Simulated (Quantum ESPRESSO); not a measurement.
Crystal: ZnSnO3.

```
CELL_PARAMETERS angstrom
2.67545 1.54467 4.74148
-2.67545 1.54467 4.74148
0.00000 -3.08934 4.74148
ATOMIC_POSITIONS crystal
Sn 0.50184 0.50184 0.50184
Sn 0.00184 0.00184 0.00184
Zn 0.78407 0.78407 0.78407
Zn 0.28407 0.28407 0.28407
O 0.39277 0.10711 0.71281
O 0.71281 0.39277 0.10711
O 0.10711 0.71281 0.39277
O 0.21281 0.60711 0.89277
O 0.60711 0.89277 0.21281
O 0.89277 0.21281 0.60711
```

The cell comes from a database or a generator and needn't be the stable form of this composition.

```yaml
Program: Quantum ESPRESSO 7.5
Task: single point
Functional: PBE
Potentials_or_basis: SSSP 1.3 efficiency PBE
Cutoff: 816 eV
Density_cutoff: 6531 eV
k_mesh: 6 × 6 × 6
Occupations: fermi-dirac, width 0.05 eV
Spin: no spin polarisation
```

On this cell: pressure -0.5 GPa; largest force 0.040 eV/Å; band gap on the k mesh 1.06 eV, direct.

The same run follows on a disturbed copy (atoms moved at random, drawn with an rms of 0.05 Å):

```
CELL_PARAMETERS angstrom
2.67545 1.54467 4.74148
-2.67545 1.54467 4.74148
0.00000 -3.08934 4.74148
ATOMIC_POSITIONS crystal
Sn 0.50518 0.50267 0.50396
Sn 0.99374 0.99805 0.01437
Zn 0.77996 0.78661 0.78285
Zn 0.28187 0.29206 0.28402
O 0.38660 0.10521 0.71406
O 0.70975 0.39987 0.10186
O 0.10445 0.70498 0.39049
O 0.21828 0.59919 0.90074
O 0.60459 0.89512 0.21181
O 0.89024 0.21624 0.60389
```

Task: What changes?

Result: The energy moves by +9.7 meV/atom; pressure -0.3 GPa; largest force 1.121 eV/Å; band gap on the k mesh 0.98 eV, direct.

Forces on the atoms (eV/Å):
```
Sn  -0.306 -0.264 -0.553
Sn  -0.143  1.097 -0.178
Zn  -0.008  0.086 -0.062
Zn   0.257 -0.404  0.032
O   -0.028  0.187  0.212
O    0.173 -0.288  0.118
O    0.140 -0.519  0.756
O   -0.426  0.527 -0.344
O   -0.145 -0.111 -0.096
O    0.487 -0.311  0.114
```

Stress tensor (GPa, compression positive):
```
 0.16 -1.05  1.04
-1.05 -0.43 -0.22
 1.04 -0.22 -0.60
```

Caveats: spin-orbit coupling is left out, which moves the levels of the heavy elements.

Timing: of two timed runs behind this (PBE single point; inputs of 10 atoms), the shorter needed 4.6 min of wall time and the longer 18 min, on 2 MPI ranks of Arm Neoverse V1. Launch command: `OMP_NUM_THREADS=1 mpirun -n 2 pw.x -nk 2 -in pw.in > pw.out`. The hosts were shared, so the times are rough.
